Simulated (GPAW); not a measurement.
The system is In2Au.

```xyz
3
Lattice="0.0000 3.2510 3.2510 3.2510 0.0000 3.2510 3.2510 3.2510 0.0000" Properties=species:S:1:pos:R:3 pbc="T T T"
Au    0.0000    0.0000    0.0000
In    4.8765    4.8765    4.8765
In    1.6255    1.6255    1.6255
```

- Program: GPAW 26.7.0
- Task: relaxation of cell and atoms
- Functional: PBEsol
- Dispersion: D3(BJ)
- Potentials or basis: PAW data sets generated in the run's folder for this functional
- Cutoff: 600 eV
- Basis: pw
- k mesh: 7 × 7 × 7
- Occupations: fermi-dirac, width 0.05 eV
- Spin: no spin polarisation

At the start: pressure -1.9 GPa; volume 22.91 Å³/atom.

Question: Where does the relaxation end?

Answer: Over 4 steps the energy falls by 3.9 meV/atom and the volume is 22.31 Å³/atom (-2.6 %); space group Fm-3m (No. 225, to 0.05 Å).

The path:
| step | energy change (eV) | largest force (eV/Å) | pressure (GPa) | volume (Å³) |
| --- | --- | --- | --- | --- |
| 1 | 0.0000 | 0.0000 | -1.93 | 68.72 |
| 2 | -0.0031 | 0.0000 | -1.67 | 68.45 |
| 3 | -0.0118 | 0.0000 | 0.17 | 66.79 |
| 4 | -0.0118 | 0.0000 | -0.01 | 66.94 |

Final structure:
```
Au In
1.0
     0.00000    3.22265    3.22265
     3.22265    0.00000    3.22265
     3.22265    3.22265    0.00000
Au In
1 2
Cartesian
  0.0000 0.0000 0.0000
  4.8340 4.8340 4.8340
  1.6113 1.6113 1.6113
```

Caveat: with these Cu and Au data sets, volumes or pressures lay over 1.5 % or 2 GPa off other programs in two to four cells of ten; the real-space grid changes only in steps as the cell moves; pairwise dispersion overbinds metals, which lowers pressure and volume.

The PBEsol+D3(BJ) cell relaxation behind this (3 atoms in its input) needed 2.7 min on one thread of Intel Xeon Platinum 8488C (Sapphire Rapids). The host was shared, so the time is rough.
